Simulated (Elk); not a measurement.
An Elk run on PrZn with settings drawn from a wide range, so not all are converged; totals and levels move with the basis, and no second program has checked them. These are results of Elk 11.2.3 with local patches, DFT, AM05, all-electron APW+lo, Dirac cores, scalar-relativistic bands, not measurements. Elk's input is in atomic units.

Command: `OMP_NUM_THREADS=1 elk`

```
tasks
  0
  110
  115
  15
  10

xctype
  30

rgkmax
  7

gmaxvr
  12

lmaxapw
  6

lmaxo
  6

lmaxi
  2

nrmtscf
  2.5

nempty
  6

epspot
  1e-07

epsengy
  1e-05

maxscl
  60

swidth
  0.0005

stype
  3

lradstp
  4

mixtype
  1

hmaxvr
  4

reducebf
  0.5

spinpol
  .true.

tforce
  .false.

sppath
  './'

avec
  6.97686885212 0.00000000000 0.00000000000
  0.00000000000 6.97686885212 0.00000000000
  0.00000000000 0.00000000000 6.97686885212

atoms
  2
  'Pr.in'
  1
  0.000000000000 0.000000000000 0.000000000000   0.000 0.000 -0.200
  'Zn.in'
  1
  0.500000000000 0.500000000000 0.500000000000   0.000 0.000 0.000

ngridk
  5 5 5

wplot
  120 100 1
  -0.55 0.3
```

Muffin-tin radii in the species files: Pr 2.80, Zn 2.40 bohr.

The cell comes from COD entry 1537619, which wasn't checked; take it as a given geometry.

**Question.** What does the run give?

**Answer.** It refused before any iteration.
```
Error(init0): requested spin-polarised run with spin-unpolarised
 exchange-correlation functional
```

The Elk run behind this (2 atoms in its input) lasted 0.02 s of wall time on one thread (processor not recorded).
